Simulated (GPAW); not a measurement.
The system is TaN.

```
CELL_PARAMETERS angstrom
0.00000 2.21132 2.21132
2.21132 0.00000 2.21132
2.21132 2.21132 0.00000
ATOMIC_POSITIONS crystal
Ta 0.50000 0.50000 0.50000
N 0.00000 0.00000 0.00000
```

The cell comes from a database or a generator and needn't be the stable form of this composition.

| Property | Result |
| --- | --- |
| Program | GPAW 26.7.0 |
| Task | relaxation of cell and atoms |
| Functional | PBEsol |
| Dispersion | D3 |
| Potentials or basis | PAW data sets generated in the run's folder for this functional |
| Cutoff | 800 eV |
| Basis | pw |
| k mesh | 10 × 10 × 10 |
| Occupations | fermi-dirac, width 0.05 eV |
| Spin | no spin polarisation |

At the start: pressure -16.7 GPa; volume 10.81 Å³/atom.

Q: Where does the relaxation end?

A: Over 4 steps the energy falls by 26.7 meV/atom and the volume is 10.29 Å³/atom (-4.9 %); space group Fm-3m (No. 225, to 0.05 Å).

The path:
```
step  energy change (eV)  largest force (eV/Å)  pressure (GPa)  volume (Å³)
   1              0.0000                0.0000          -16.75        21.63
   2             -0.0400                0.0000           -9.10        21.11
   3             -0.0533                0.0000            0.62        20.54
   4             -0.0535                0.0000           -0.02        20.57
```

Final structure:
```xyz
2
Lattice="0.0000 2.1749 2.1749 2.1749 0.0000 2.1749 2.1749 2.1749 0.0000" Properties=species:S:1:pos:R:3 pbc="T T T"
Ta    2.1749    2.1749    2.1749
N     0.0000    0.0000    0.0000
```

Caveat: the real-space grid changes only in steps as the cell moves; pairwise dispersion overbinds metals, which lowers pressure and volume.

The PBEsol+D3 cell relaxation behind this (2 atoms in its input) took 88 s (wall time) on one thread of Arm Neoverse V1. The host was shared with other jobs.
